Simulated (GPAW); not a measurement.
Wanted: an ASE script for a GPAW 26.7.0 run.

```
Task                : dielectric tensor
Functional          : RPBE
Potentials or basis : the program's PAW data sets (release 1.2.1) made for this functional
Cutoff              : 500 eV
Basis               : pw
k mesh              : 6 × 6 × 4
Occupations         : fermi-dirac, width 0.001 eV
Spin                : no spin polarisation
Response ecut       : 80 eV
Maxiter             : 150
Response k mesh     : 10 × 10 × 5
Response bands      : 48
Kernels             : ["RPA"]
Coarser k mesh      : 10 × 10 × 5
```

Crystal: GaAs.

```
As Ga
1.0
     3.99359    0.00000    0.00000
    -1.99680    3.45855    0.00000
     0.00000    0.00000    6.58611
As Ga
2 2
Direct
  0.66667 0.33333 0.87402
  0.33333 0.66667 0.37402
  0.66667 0.33333 0.49998
  0.33333 0.66667 0.99998
```

Measurements of this composition are mostly on another form, of space group No. 216.

One way to write it, as run:

run.py

```python
import numpy as np
from ase import Atoms
from ase.dft.bandgap import bandgap
from ase.io import write
from gpaw import GPAW, PW
from gpaw.response.df import DielectricFunction

atoms = Atoms(['As', 'As', 'Ga', 'Ga'],
              cell=[[3.9935904432, 0.0, 0.0],
                    [-1.9967952216, 3.4585507761, 0.0],
                    [0.0, 0.0, 6.58610919]],
              scaled_positions=[[0.6666666667, 0.3333333333, 0.8740159],
                                [0.3333333333, 0.6666666667, 0.3740159],
                                [0.6666666667, 0.3333333333, 0.4999841],
                                [0.3333333333, 0.6666666667, 0.9999841]],
              pbc=True)

calc = GPAW(mode=PW(500),
            xc='RPBE',
            kpts={'size': (6, 6, 4), 'gamma': True},
            occupations={'name': 'fermi-dirac', 'width': 0.001},
            nbands=18,
            convergence={'density': 1e-06},
            maxiter=150,
            txt='gpaw.txt')
atoms.calc = calc
energy = atoms.get_potential_energy()
calc.write('gs.gpw')
write('result.traj', atoms)
print(f'Energy: {energy:.6f} eV')
print('Fermi level:', round(calc.get_fermi_level(), 4), 'eV')
print(f'Gap: {bandgap(calc)[0]:.4f} eV, direct: {bandgap(calc, direct=True)[0]:.4f} eV')

for size in [(10, 10, 5)]:
    name = 'x'.join(str(n) for n in size)
    dense = calc.fixed_density(kpts={'size': size, 'gamma': True},
                               nbands=54, convergence={'bands': 48, 'eigenstates': 1e-7},
                               update_fermi_level=True, txt=f'dense-{name}.txt')
    dense.write(f'{name}.gpw', mode='all')
    df = DielectricFunction(f'{name}.gpw', frequencies=np.array([0.0]), hilbert=False, eta=0.001,
                            ecut=80, nbands=48, intraband=False, txt=f'df-{name}.txt')
    for xc in ['RPA']:
        for direction in ['x', 'y', 'z', [0, 1, 1], [1, 0, 1], [1, 1, 0]]:
            e0, e = df.get_macroscopic_dielectric_constant(xc=xc, direction=direction)
            print(f'{name} {xc} {direction}: {e0:.4f} without, {e:.4f} with local fields')
```

Potentials or basis: the program's PAW data sets (release 1.2.1) made for this functional, pw.

The run is started by

```sh
$ OMP_NUM_THREADS=1 python run.py
```

It gave:

- Band gap on the k mesh: 0.66 eV, direct
- Electronic dielectric tensor (diagonal): 14.01, 14.01, 13.00

Caveat: the gap is small at this level, which inflates the dielectric constant; the long-wavelength limit can be off by a per cent or two; an odd mesh through Γ misses points on the zone boundary, where band edges often lie.

It took 6.4 min on 1 thread of Intel(R) Xeon(R) Processor @ 2.50GHz (Skylake/Cascade Lake), on a shared host, peak memory 0.45 GiB.
